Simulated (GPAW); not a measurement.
# SiC (Moissanite 3C) (F-43m) in GPAW: single point with LDA

Aim: the single point of SiC (Moissanite 3C) with LDA.

Program: GPAW 26.7.0. These are calculated values, not measurements. Logs are shortened: lines on timing, memory, paths and dates and some standing lists are left out, and cuts for length are marked. The log counts tension as positive stress, the text compression.

**Measured values to compare with.**

From “Insight into the structural, elastic and electronic properties of a new orthorhombic 6O-SiC polytype”, 2020, pmc:7200658, for a bulk crystal of SiC: band gap 2.4 eV (indirect).

How close the calculation comes is told below.

**1. The crystal as given**

The structure is cubic, space group F-43m (No. 216). The conventional cell has a = 4.358 Å, b = 4.358 Å, c = 4.358 Å, α = 90.00°, β = 90.00°, γ = 90.00°. Si (site symmetry -43m) has 4 C at 1.89 Å as nearest neighbours. C (site symmetry -43m) is surrounded by 4 Si at 1.89 Å.

**2. Single point, LDA**

The input, run.py:

```python
import spglib
from ase import Atoms
from ase.dft.bandgap import bandgap
from ase.io import read, write
from ase.units import GPa
from gpaw import GPAW, PW

atoms = read('SiC.cif')
cell, positions, numbers = spglib.find_primitive(
    (atoms.cell[:], atoms.get_scaled_positions(), atoms.numbers), symprec=1e-4)
atoms = Atoms(numbers, cell=cell, scaled_positions=positions, pbc=True)

calc = GPAW(mode=PW(650),
            xc='LDA',
            kpts={'size': (8, 8, 8), 'gamma': True},
            occupations={'name': 'fermi-dirac', 'width': 0.05},
            nbands=11,
            maxiter=120,
            txt='gpaw.txt')
atoms.calc = calc
energy = atoms.get_potential_energy()
forces = atoms.get_forces()
stress = atoms.get_stress()
calc.write('gs.gpw')
write('result.traj', atoms)
print(f'Energy: {energy:.6f} eV')
print('Forces (eV/A):')
print(forces.round(4))
print('Stress (GPa):', (stress / GPa).round(3))
print('Fermi level:', round(calc.get_fermi_level(), 4), 'eV')
print(f'Gap: {bandgap(calc)[0]:.4f} eV, direct: {bandgap(calc, direct=True)[0]:.4f} eV')
```

The input, SiC.cif:

```cif
data_SiC
_cell_length_a 4.35800000
_cell_length_b 4.35800000
_cell_length_c 4.35800000
_cell_angle_alpha 90.00000000
_cell_angle_beta 90.00000000
_cell_angle_gamma 90.00000000
_space_group_name_H-M_alt 'F-43m'
_space_group_name_Hall 'F -4 2 3'
_space_group_IT_number 216
loop_
_space_group_symop_operation_xyz
'x,y,z'
'y,-x,-z'
'-x,-y,z'
'-y,x,-z'
'x,-y,-z'
'y,x,z'
'-x,y,-z'
'-y,-x,z'
'z,x,y'
'-z,y,-x'
'z,-x,-y'
'-z,-y,x'
'-z,x,-y'
'z,y,x'
'-z,-x,y'
'z,-y,-x'
'y,z,x'
'-x,-z,y'
'-y,z,-x'
'x,-z,-y'
'-y,-z,x'
'x,z,y'
'y,-z,-x'
'-x,z,-y'
'x,y+1/2,z+1/2'
'y,-x+1/2,-z+1/2'
'-x,-y+1/2,z+1/2'
'-y,x+1/2,-z+1/2'
'x,-y+1/2,-z+1/2'
'y,x+1/2,z+1/2'
'-x,y+1/2,-z+1/2'
'-y,-x+1/2,z+1/2'
'z,x+1/2,y+1/2'
'-z,y+1/2,-x+1/2'
'z,-x+1/2,-y+1/2'
'-z,-y+1/2,x+1/2'
'-z,x+1/2,-y+1/2'
'z,y+1/2,x+1/2'
'-z,-x+1/2,y+1/2'
'z,-y+1/2,-x+1/2'
'y,z+1/2,x+1/2'
'-x,-z+1/2,y+1/2'
'-y,z+1/2,-x+1/2'
'x,-z+1/2,-y+1/2'
'-y,-z+1/2,x+1/2'
'x,z+1/2,y+1/2'
'y,-z+1/2,-x+1/2'
'-x,z+1/2,-y+1/2'
'x+1/2,y,z+1/2'
'y+1/2,-x,-z+1/2'
'-x+1/2,-y,z+1/2'
'-y+1/2,x,-z+1/2'
'x+1/2,-y,-z+1/2'
'y+1/2,x,z+1/2'
'-x+1/2,y,-z+1/2'
'-y+1/2,-x,z+1/2'
'z+1/2,x,y+1/2'
'-z+1/2,y,-x+1/2'
'z+1/2,-x,-y+1/2'
'-z+1/2,-y,x+1/2'
'-z+1/2,x,-y+1/2'
'z+1/2,y,x+1/2'
'-z+1/2,-x,y+1/2'
'z+1/2,-y,-x+1/2'
'y+1/2,z,x+1/2'
'-x+1/2,-z,y+1/2'
'-y+1/2,z,-x+1/2'
'x+1/2,-z,-y+1/2'
'-y+1/2,-z,x+1/2'
'x+1/2,z,y+1/2'
'y+1/2,-z,-x+1/2'
'-x+1/2,z,-y+1/2'
'x+1/2,y+1/2,z'
'y+1/2,-x+1/2,-z'
'-x+1/2,-y+1/2,z'
'-y+1/2,x+1/2,-z'
'x+1/2,-y+1/2,-z'
'y+1/2,x+1/2,z'
'-x+1/2,y+1/2,-z'
'-y+1/2,-x+1/2,z'
'z+1/2,x+1/2,y'
'-z+1/2,y+1/2,-x'
'z+1/2,-x+1/2,-y'
'-z+1/2,-y+1/2,x'
'-z+1/2,x+1/2,-y'
'z+1/2,y+1/2,x'
'-z+1/2,-x+1/2,y'
'z+1/2,-y+1/2,-x'
'y+1/2,z+1/2,x'
'-x+1/2,-z+1/2,y'
'-y+1/2,z+1/2,-x'
'x+1/2,-z+1/2,-y'
'-y+1/2,-z+1/2,x'
'x+1/2,z+1/2,y'
'y+1/2,-z+1/2,-x'
'-x+1/2,z+1/2,-y'
loop_
_atom_site_label
_atom_site_type_symbol
_atom_site_symmetry_multiplicity
_atom_site_Wyckoff_symbol
_atom_site_fract_x
_atom_site_fract_y
_atom_site_fract_z
_atom_site_occupancy
Si1 Si 4 a 0.0000000000 0.0000000000 0.0000000000 1
C1 C 4 c 0.2500000000 0.2500000000 0.2500000000 1
```

Potentials or basis: the program's PAW data sets (release 1.2.1) made for this functional, pw.

Launch:

```sh
> OMP_NUM_THREADS=1 python run.py
```

gpaw.txt:

```text
__  _  _
 | _ |_)|_||  |
 |__||  | ||/\| - 26.7.0

Input parameters:
  mode=PW(ecut=650.0),
  kpts=MonkhorstPack(size=(8, 8, 8), gamma=True),
  maxiter=120,
  nbands=11,
  occupations=Occupations(name='fermi-dirac', width=0.05),
  xc=XC(name='LDA')

Diagonalizing LCAO Hamiltonian
Converting LCAO to pw mode

           C
       Si

Atoms  # Å, Bohr magnetons
|   | symbol |        x |        y |        z |    initial magnetic moments |
|---|--------|----------|----------|----------|-----------------------------|
| 0 |     Si | 0.000000 | 0.000000 | 0.000000 | ( 0.0000,  0.0000,  0.0000) |
| 1 |      C | 1.089500 | 1.089500 | 1.089500 | ( 0.0000,  0.0000,  0.0000) |

Unit cell  # Å
| periodic |        x |        y |        z |  lengths |    angles |
|----------|----------|----------|----------|----------|-----------|
|      yes | 0.000000 | 2.179000 | 2.179000 | 3.081571 | 60.000000 |
|      yes | 2.179000 | 0.000000 | 2.179000 | 3.081571 | 60.000000 |
|      yes | 2.179000 | 2.179000 | 0.000000 | 3.081571 | 60.000000 |

Number of symmetries: 24
Symmetry operations  # r_c * U_cc + t_c -> r_c
|    | kind |            matrix            |
|----|------|------------------------------|
|  0 |  E   |  1, 0, 0,  0, 1, 0,  0, 0, 1 |
|  1 |  σ   |  1, 0, 0,  0, 0, 1,  0, 1, 0 |
|  2 |  σ   |  1, 0,-1,  0, 1,-1,  0, 0,-1 |
|  3 |  C3  |  1, 0,-1,  0, 0,-1,  0, 1,-1 |
|  4 |  C3  |  1,-1, 0,  0,-1, 1,  0,-1, 0 |
|  5 |  σ   |  1,-1, 0,  0,-1, 0,  0,-1, 1 |
|  6 |  σ   |  0, 1, 0,  1, 0, 0,  0, 0, 1 |
|  7 |  C3  |  0, 1, 0,  0, 0, 1,  1, 0, 0 |
|  8 |  C2  |  0, 1,-1,  1, 0,-1,  0, 0,-1 |
|  9 |  S4  |  0, 1,-1,  0, 0,-1,  1, 0,-1 |
| 10 |  C3  |  0, 0, 1,  1, 0, 0,  0, 1, 0 |
| 11 |  σ   |  0, 0, 1,  0, 1, 0,  1, 0, 0 |
| 12 |  S4  |  0, 0,-1,  1, 0,-1,  0, 1,-1 |
| 13 |  C3  |  0, 0,-1,  0, 1,-1,  1, 0,-1 |
| 14 |  S4  |  0,-1, 1,  1,-1, 0,  0,-1, 0 |
| 15 |  C2  |  0,-1, 1,  0,-1, 0,  1,-1, 0 |
| 16 |  C3  |  0,-1, 0,  1,-1, 0,  0,-1, 1 |
| 17 |  S4  |  0,-1, 0,  0,-1, 1,  1,-1, 0 |
| 18 |  S4  | -1, 1, 0, -1, 0, 1, -1, 0, 0 |
| 19 |  C3  | -1, 1, 0, -1, 0, 0, -1, 0, 1 |
| 20 |  C3  | -1, 0, 1, -1, 1, 0, -1, 0, 0 |
| 21 |  S4  | -1, 0, 1, -1, 0, 0, -1, 1, 0 |
| 22 |  σ   | -1, 0, 0, -1, 1, 0, -1, 0, 1 |
| 23 |  C2  | -1, 0, 0, -1, 0, 1, -1, 1, 0 |

BZ-sampling:
  Number of BZ points: 512
  Number of IBZ points: 29

  Monkhorst-Pack size: [8, 8, 8]
  Monkhorst-Pack shift: [0.0625, 0.0625, 0.0625]

K-points  # in reciprocal-cell coordinates
|     |                                coordinates |     weight |
|-----|--------------------------------------------|------------|
|   0 | (  0.00000000,   0.00000000,   0.00000000) | 0.00195312 |
|   1 | (  0.12500000,   0.12500000,   0.00000000) | 0.01171875 |
|   2 | (  0.12500000,   0.12500000,   0.12500000) | 0.01562500 |
|   3 | (  0.25000000,   0.12500000,   0.12500000) | 0.02343750 |
|   4 | (  0.25000000,   0.25000000,   0.00000000) | 0.01171875 |
|   5 | (  0.25000000,   0.25000000,   0.12500000) | 0.04687500 |
|   6 | (  0.25000000,   0.25000000,   0.25000000) | 0.01562500 |
|   7 | (  0.37500000,   0.25000000,  -0.37500000) | 0.04687500 |
|   8 | (  0.37500000,   0.25000000,   0.12500000) | 0.04687500 |
|   9 | (  0.37500000,   0.25000000,   0.25000000) | 0.04687500 |
| ... |                                            |            |
|  28 | (  0.50000000,   0.50000000,   0.50000000) | 0.00781250 |

Plane wave coefficients: 791
Cutoff: 650.0 eV

Spin-components: 1 (collinear spins)
Bands:           11
Projectors:      10
Spin-degeneracy: 2
Datatype:        complex128

Parallelization:
  kpt:    1
  domain: 1
  band:   1

Density:
  Valence electrons: 8.0
  Components: 1
  Grid points: [20 20 20]
  Charge: 0.0  # |e|

Potential:
  Grid points: [20 20 20]

species:
  Si:
    name:    Silicon
    Z:       14.0
    valence: 4
    core:    10
    charge:  0.0  # [|e|]
    compensation charges:
      type: gauss
      rc: 0.33  # [Å]
      lmax: 2
    cutoffs:
      filter: 1.86  # [Å]
      core: 2.06  # [Å]
    projectors
    | kind |    occ | energy [eV] | rcut [Å] |
    |------|--------|-------------|----------|
    |   3s |  2.000 |     -10.878 |    1.058 |
    |   3p |  2.000 |      -4.162 |    1.058 |
    |    s |        |      16.334 |    1.058 |
    |    p |        |      23.049 |    1.058 |
    |    d |        |       0.000 |    1.058 |

    Using partial waves for Si as LCAO basis

  C:
    name:    Carbon
    Z:       6.0
    valence: 4
    core:    2
    charge:  0.0  # [|e|]
    compensation charges:
      type: gauss
      rc: 0.20  # [Å]
      lmax: 2
    cutoffs:
      filter: 1.14  # [Å]
      core: 1.14  # [Å]
    projectors
    | kind |    occ | energy [eV] | rcut [Å] |
    |------|--------|-------------|----------|
    |   2s |  2.000 |     -13.639 |    0.635 |
    |   2p |  2.000 |      -5.414 |    0.635 |
    |    s |        |      13.573 |    0.635 |
    |    p |        |      21.797 |    0.635 |
    |    d |        |       0.000 |    0.635 |

    Using partial waves for C as LCAO basis

Reference energy: -8877.515721  # eV

eigensolver:
  PPCG
  Converge bands: occupied
  niter=2

density mixing:
  MSR1-Mixer
  Pratt-step length: 0.05
  Maximum mixing coefficient: 0.75
  Old densities: 10
  SVD Regularization: 0.005
  Good broyden scale: 1.0
  Trust region scale: 1.0
  Backstep threshold: 4.0
  History deletion threshold: 6.0
  Fourier metric: weight=20.0, sigma=0.015

occupation numbers:
  Fermi-Dirac:
    width: 0.0500  # eV

poisson solver:
  ecut: 5200.0  # eV

xc functional:
  name: None

convergence criteria:
- Maximum [total energy] change in last 3 cyles: 0.0005 eV / valence electron
- Maximum integral of absolute [dens]ity change: 0.0001 electrons / valence electron
- Maximum integral of absolute [eigenst]ate change: 4e-08 eV^2 / valence electron
maximum number of iterations: 120

SCF iterations
|iter     | |      energy | eigst |  dens |
|---------|-|-------------|-------|-------|
|iter:   1| |  -18.363822 | -0.14 |       |
|iter:   2| |  -17.961612 | -2.41 | -0.56 |
|iter:   3| |  -16.596975 | -0.96 | -0.60 |
|iter:   4| |  -16.590236 | -2.98 | -1.33 |
|iter:   5| |  -16.590852 | -3.65 | -1.71 |
|iter:   6| |  -16.590906c| -5.53 | -2.63 |
|iter:   7| |  -16.590909c| -6.95 | -3.40 |
|iter:   8| |  -16.590909c| -8.02c| -4.19c|

Converged in 8 steps
Energy contributions relative to reference atoms: (reference = -8877.515721)

Energy contributions:
  Kinetic:          16.454603
  Coulomb:         -13.861125
  Zero:             -0.015815
  External:          0.000000
  Xc:              -19.168572
  Entropy:          -0.000000
  Spinorbit:         0.000000
  ----------------------------
  Free energy:     -16.590909
  Extrapolated:    -16.590909

dipole moment: (-10.790500, -10.790500, -10.790500)  # |e|*Ang

Fermi level: 8.677
Eigenvalues  # (at kpt = [0.000, 0.000, 0.000])
| band index |      eig [eV] | occ [0-2] |
|------------|---------------|-----------|
|          0 |        -7.313 |     2.000 |
|          1 |         8.015 |     2.000 |
|          2 |         8.015 |     2.000 |
|          3 |         8.015 |     2.000 |
|          4 |        14.351 |     0.000 |
|          5 |        15.218 |     0.000 |
|          6 |        15.218 |     0.000 |
|          7 |        15.218 |     0.000 |
|          8 |        22.501 |     0.000 |
|          9 |        22.501 |     0.000 |
|         10 |        24.184 |     0.000 |

Gap: 1.312 eV
Transition (v -> c):
  (s=0, k=0, n=3, [0.00, 0.00, 0.00]) -> (s=0, k=24, n=4, [0.50, 0.50, 0.00])
Direct/indirect transitions are different
Direct gap: 4.507 eV
Transition at: (s=0, k=24, n=3, [0.50, 0.50, 0.00])

Forces  # eV/Ang
|        x |       y |       z |
|----------|---------|---------|
| -0.00000 | 0.00000 | 0.00000 |  # Si   0
|  0.00000 | 0.00000 | 0.00000 |  # C    1

Stress tensor  # eV/Ang^3
|         x |         y |         z |
|-----------|-----------|-----------|
|  0.019666 | -0.000000 | -0.000000 |
| -0.000000 |  0.019666 | -0.000000 |
| -0.000000 | -0.000000 |  0.019666 |

# Writing to gs.gpw (mode='')
```

Run time: 3.5 s. Hardware: 1 thread of Intel Xeon 6975P-C (Granite Rapids), shared host; peak memory 0.13 GiB.

Results:

```
Free energy            : -16.5909 eV
Pressure               : -3.2 GPa
Band gap on the k mesh : 1.31 eV, indirect (least direct gap 4.51 eV)
```

Levels at points of the mesh, in eV from the valence-band top:
```csv
k point,band 1,band 2,band 3,band 4,band 5,band 6,band 7
"(0.00, 0.00, 0.00)",-15.33,0.00,0.00,0.00,6.34,7.20,7.20
"(0.50, 0.50, 0.00)",-10.23,-7.82,-3.20,-3.20,1.31,4.19,13.85
"(0.50, 0.50, 0.50)",-11.71,-8.56,-1.05,-1.05,5.39,7.14,7.14
```

Caveat: the cutoff is short for stress and forces, so pressures can be off by a GPa or more.

**3. Against experiment**

Step 2. Measured gap of SiC: 2.4 eV (indirect; quoted in “Insight into the structural, elastic and electronic properties of a new orthorhombic 6O-SiC polytype”, 2020, pmc:7200658). This calculation gives 1.31 eV (-1.09 eV). The value is that of LDA on a finite k mesh, which can miss the band edges, without temperature or zero-point motion. Semilocal functionals fall short of measured gaps as a rule.
